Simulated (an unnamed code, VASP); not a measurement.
# One calculation of SrSnO3, two programs

```
Sr Sn O
1.0
     4.11486    0.00000    0.00000
     0.00000    4.11486    0.00000
     0.00000    0.00000    4.11486
Sr Sn O
1 1 3
Direct
  0.50000 0.50000 0.50000
  0.00000 0.00000 0.00000
  0.50000 0.00000 0.00000
  0.00000 0.00000 0.50000
  0.00000 0.50000 0.00000
```

Alike in both runs: task single point; functional BLYP; k mesh 4 × 4 × 4; occupations gaussian, width 0.1 eV; no spin polarisation.

|  | VASP | unnamed code |
| --- | --- | --- |
| version | VASP 6.6.1 | unnamed code |
| potentials or method | VASP PAW PBE potentials, release 64 (Sr_sv, Sn_d, O) | scalar-relativistic, plane waves, PAW |
| plane-wave cutoff (eV) | 520 | 420 |
| valence electrons in the cell | 42 | 42 |

VASP gave:

```
gap on the k mesh at the Fermi level (eV) : 1.00
least direct gap on the mesh (eV)         : 1.79
pressure (GPa)                            : 4.0
```

Task: What did the unnamed code give for the same quantities?

Result: gap on the k mesh at the Fermi level (eV): 0.96; least direct gap on the mesh (eV): 1.74; pressure (GPa): 3.2.

Caveats: the PAW data sets were made with another functional, which shifts forces and pressure a little (VASP); spin-orbit coupling is left out, which moves the levels of the heavy elements. A k mesh can miss the band edges.

Cost of the runs:

- unnamed code: 5 s of wall time on 1 thread (processor not recorded), started by `dft run input.yaml --threads 1 --pin off --max-ram 1331MiB --backend cpu --events-out ev --progress --plain --runs-dir out`.

Each time is that of a single run on a shared host, so it is rough. A time includes anything else that the run computed. The unnamed code was a development build. These times show the scale of the cost.
